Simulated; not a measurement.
A plane-wave DFT run (scalar-relativistic PAW potentials unless the input names others): input and command.

```yaml
crystal:
  lattice:
    - [4.2341552708, 0.0, 0.0]
    - [0.0, 10.4532504794, 0.0]
    - [0.0761614391, 0.0, 3.8080719566]
  atoms:
    - { symbol: Yx, position: [0.5, 0.3594951345, 0.75] }
    - { symbol: "Y", position: [0.0, 0.1405048655, 0.25] }
    - { symbol: "Y", position: [0.0, 0.8594951345, 0.75] }
    - { symbol: "Y", position: [0.5, 0.6405048655, 0.25] }
    - { symbol: Si, position: [0.5, 0.0762410127, 0.75] }
    - { symbol: Si, position: [0.0, 0.4237589873, 0.25] }
    - { symbol: Si, position: [0.0, 0.5762410127, 0.75] }
    - { symbol: Si, position: [0.5, 0.9237589873, 0.25] }
basis:
  ecutwfc: 420
kpoints:
  mp_grid: { grid: [8, 4, 10] }
hamiltonian:
  xc: pbesol
scf:
  occupations: { method: gaussian, width: 0.1 }
  max_iter: 80
output:
  forces: true
  eigenvalues: true
  stress: true
```

```bash
dft run input.yaml --threads 1 --pin off --max-ram 2560MiB --backend cpu --events-out ev --progress --plain --runs-dir out
```

Q: What will the program do with this input?

A: The program refuses it, because of an unknown element (crystal.atoms[0].symbol: "Y" → "Yx"). With the sound run's settings it is accepted.

Abridged log:
```
Error: YAML parse error: error: line 7 column 17: `Yx` is not an element symbol (H … Og, case-exact)
 --> <input>:7:17
  |
5 |     - [0.0761614391, 0.0, 3.8080719566]
6 |   atoms:
7 |     - { symbol: Yx, position: [0.5, 0.3594951345, 0.75] }
  |                 ^ `Yx` is not an element symbol (H … Og, case-exact)
8 |     - { symbol: "Y", position: [0.0, 0.1405048655, 0.25] }
9 |     - { symbol: "Y", position: [0.0, 0.8594951345, 0.75] }
  |
```